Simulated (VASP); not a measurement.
# ScHO2 under changes of volume

One of the cells (11.713 Å³/atom); the others are scaled copies at fixed shape and fractional positions:

```
Sc O H
1.0
     3.42444    0.00000    0.00000
     0.60675    3.83556    0.00000
     1.05102    0.34572    7.13412
Sc O H
2 4 2
Direct
  0.43456 0.80680 0.30637
  0.58882 0.18785 0.68356
  0.95756 0.84786 0.16332
  0.05860 0.15934 0.84116
  0.70577 0.70492 0.57230
  0.28446 0.29203 0.43124
  0.01992 0.03081 0.97563
  0.02857 0.47248 0.48693
```

The cell comes from a database or a generator and needn't be the stable form of this composition.

* Program: VASP 6.6.1
* Functional: PBE
* Potentials or basis: VASP PAW PBE potentials, release 64 (Sc_sv, O, H)
* Cutoff: 520 eV
* k mesh: 8 × 7 × 4
* Occupations: fermi-dirac, width 0.05 eV
* Spin: no spin polarisation

| volume (Å³/atom) | energy over the lowest point (meV/atom) | pressure (GPa) | gap on the mesh (eV) | largest force (eV/Å) |
| --- | --- | --- | --- | --- |
| 10.794 | 23.31 | 10.3 | 4.69 | 0.712 |
| 11.024 | 10.79 | 6.8 | 4.62 | 0.514 |
| 11.254 | 3.02 | 3.6 | 4.55 | 0.327 |
| 11.713 | 0.00 | -1.8 | 4.41 | 0.183 |
| 11.943 | 3.96 | -4.1 | 4.34 | 0.314 |
| 12.172 | ? | ? | ? | ? |

Task: What does the run at 12.172 Å³/atom give?

Result: Energy over the lowest point 11.12 meV/atom; pressure -6.3 GPa; gap on the mesh 4.27 eV; largest force 0.441 eV/Å.

Worked out: A Birch-Murnaghan fit of order 3 (a polynomial in V^(-2/3)) to the other rows has its minimum at 11.57 Å³/atom with B0 = V·E''(V) = 132 GPa and B' = 4.0 at fixed shape and positions, which overstates the stiffness. It gives 11.09 meV/atom at 12.172 Å³/atom, against the run's 11.12, and -dE/dV = -6.0 GPa, against -6.3. A straight line through the other rows of the gap, of slope -3.46 eV per unit of ln V, extrapolates to 4.28 eV, against the run's 4.27.

Energies are extrapolated to zero smearing.

Caveats: an odd mesh through Γ misses points on the zone boundary, where band edges often lie.

Run times: 6 timed runs behind this (PBE equation of state; inputs of 8 atoms) needed 4.3 to 4.6 min of wall time each (median 4.5 min), on one MPI rank of Intel Xeon Platinum 8488C (Sapphire Rapids). Launch command: `mpirun -np 1 vasp_std > vasp.out`. The hosts were shared, so the times are rough.
